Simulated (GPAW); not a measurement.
Runs of GPAW 26.7.0 on SrFeO3. It takes space group Pm-3m (No. 221, cubic). The conventional cell has a = 3.829 Å, b = 3.829 Å, c = 3.829 Å, α = 90.00°, β = 90.00°, γ = 90.00°. Sr (site symmetry m-3m) has 12 O at 2.71 Å as nearest neighbours. Fe (site symmetry m-3m) has 6 O at 1.91 Å as nearest neighbours. O (site symmetry 4/mmm) is surrounded by 2 Fe at 1.91 Å. The cell is a database's computed one.

```tsv
level	gap on the mesh (eV)	pressure (GPa)	moment (μB)	relaxed volume (Å³/atom)
PBEsol	none	0.3	3.09	10.90
PBEsol+D3(BJ)+ATM	none	0.0	3.09	10.77
PBEsol+D4	none	0.0	3.09	(a)
PBEsol+D3	none	0.0	3.09	10.80
PBEsol+D3(BJ)	none	0.0	3.09	(b)
```

Alike in all rows: task relaxation of cell and atoms; potentials or basis PAW data sets generated in the run's folder for this functional, pw; spin collinear, ferromagnetic start; cell relaxed; k mesh 5 × 5 × 5; cutoff (eV) 800; smearing fermi-dirac 0.05 eV.

Question: Estimate the missing entries.

Answer: (a) 10.82; (b) 10.74.

Caveats: each step starts from the last one's moments, so a moment once lost doesn't come back; the real-space grid changes only in steps as the cell moves; a cell with one magnetic atom can't hold antiferromagnetic order, which such compounds often take; semilocal functionals often make such compounds metallic where correlation or magnetic order opens a gap, which also shifts bond lengths; pairwise dispersion overbinds metals, which lowers pressure and volume (some runs).

A k mesh can miss the band edges, and the runs leave out spin-orbit coupling on Sr.

A gap of «none» marks a metal or a gap under the smearing width.

Cost: 5 timed runs behind this (inputs of 5 atoms) took 95 s to 2.1 min of wall time each (median 2 min), on one thread of Arm Neoverse V2. Among them: PBEsol cell relaxation, 95 s; PBEsol+D3 cell relaxation, 2 min; PBEsol+D3(BJ) cell relaxation, 2 min; PBEsol+D4 cell relaxation, 2.1 min. Each time covers all that its run computed. The hosts were shared with other jobs, which can slow a run.
